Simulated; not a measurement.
## Nb2CS2: constraining the magnetisation

We look at Nb2CS2: an experimental structure (space group P-3m1), with 5 atoms per cell. Source: COD entry 1532142; the sample's temperature and pressure aren't taken into account, and it need not be the stable phase.

```
Nb S C
1.0
     3.26900    0.00000    0.00000
    -1.63450    2.83104    0.00000
     0.00000    0.00000    8.54700
Nb S C
2 2 1
Direct
  0.33333 0.66667 0.14100
  0.66667 0.33333 0.85900
  0.33333 0.66667 0.66700
  0.66667 0.33333 0.33300
  0.00000 0.00000 0.00000
```

Numbers behind element symbols give the atom's place in this list.

Theory: DFT, PBE+U, PAW, plane waves, scalar-relativistic.

```yaml
Hubbard_term_Dudarev_form: U − J = 3.1 eV on Nb d, on Löwdin-orthonormalised all-electron atomic orbitals
Plane-wave_cutoff: 420 eV
k-point_mesh: 8×8×3 (Γ-centred)
Occupations: Fermi–Dirac smearing, 0.05 eV
Valence_electrons: 42
```

The total moment includes the space between the atomic spheres.

A static U favours moments and orbital order; the result depends on U and need not be the measured state.

For a metal this mesh leaves errors of several meV/atom.

The total moment of the cell is held fixed (separate Fermi levels for the two spins), shared at the start among the Nb atoms with one sign; no search for lower states follows. F is the free energy per cell, and F(lowest) that of the lowest run, the runs with a free moment included. A row is the solution that its start led to, not a proven minimum at that M. The run at M = 0 starts without moments and gives the spin-unpolarised solution; a state with cancelling moments wasn't tried, and may lie lower. The program warns that the SCF threshold is loose for stress, so pressures can be off by 0.1 GPa or more.

The run at M = 0.60 μB took 4.3 s on 2 threads of Arm Neoverse V2, on a shared host, peak memory 0.45 GiB.

```
fixed M (μB/cell)  F − F(lowest) (meV/cell)  moments of Nb1 Nb2 (μB)  pressure (GPa)
             0.00                         0                0.00 0.00             2.2
             0.15                         4                0.03 0.03             2.2
             0.30                        20                0.06 0.06             2.3
             0.45                        50                0.09 0.09             2.4
             0.60                        88                0.13 0.13             2.6
             0.75                       134                0.17 0.17             2.8
             0.90                       184                0.21 0.21             3.1
             1.05                       241                0.24 0.24             3.4
             1.20                       308                0.28 0.28             3.8
```

The lowest fixed-moment run is the one at M = 0.00 μB (0 meV). With the constraint released: “parallel moments, free total moment [Nb1 1.00, Nb2 1.00 μB]” ends at 0.00 μB, 0 meV; “parallel moments scaled by 0.1, free total moment [Nb1 0.10, Nb2 0.10 μB]” ends at 0.00 μB, 0 meV.
